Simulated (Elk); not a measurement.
# TiPbO3 in Elk: convergence with lmaxapw

The system is TiPbO3.

```xyz
5
Lattice="3.9690 0.0000 0.0000 0.0000 3.9690 0.0000 0.0000 0.0000 3.9690" Properties=species:S:1:pos:R:3 pbc="T T T"
Pb    0.0000    0.0000    0.0000
Ti    1.9845    1.9845    1.9845
O     0.0000    1.9845    1.9845
O     1.9845    1.9845    0.0000
O     1.9845    0.0000    1.9845
```

Measurements of this composition are mostly on another form, of space group No. 99.

| Quantity | Value |
| --- | --- |
| Program | Elk 11.2.3 (patched build) |
| Task | convergence study |
| Functional | PBE |
| Potentials or basis | APW+lo |
| rgkmax | 8 |
| k mesh | 7 × 7 × 7 |
| Occupations | fermi-dirac, width 0.05 eV |
| Spin | no spin polarisation |

These are the settings of the first run; the series varies lmaxapw, with any setting tied to it.

Hardware: 8 threads of Arm Neoverse N1, on a shared host.

The values tried are 4, 5, 6, 7, 8, 10, 12, 14, loosest first. From which on does the energy stay within 1 meV/atom of the tightest run that finished?

From 10 on.

```csv
lmaxapw,"energy less the tightest run, at zero smearing (meV/atom)",gap on the mesh (eV),SCF cycles,CPU time (s),peak memory (GiB)
4,-220.68,1.898,19,170,0.33
5,-64.99,1.832,19,180,0.35
6,-25.04,1.841,19,190,0.36
7,-9.91,1.838,19,210,0.38
8,-3.37,1.839,19,240,0.42
10,-0.27,1.839,19,280,0.44
12,-0.01,1.839,19,320,0.48
14,0.00,1.839,19,370,0.54
```

Against the tightest run, the gap on the mesh stays within 0.01 eV from 5 on. The tightest run that finished is the yardstick and may itself not be fully converged.

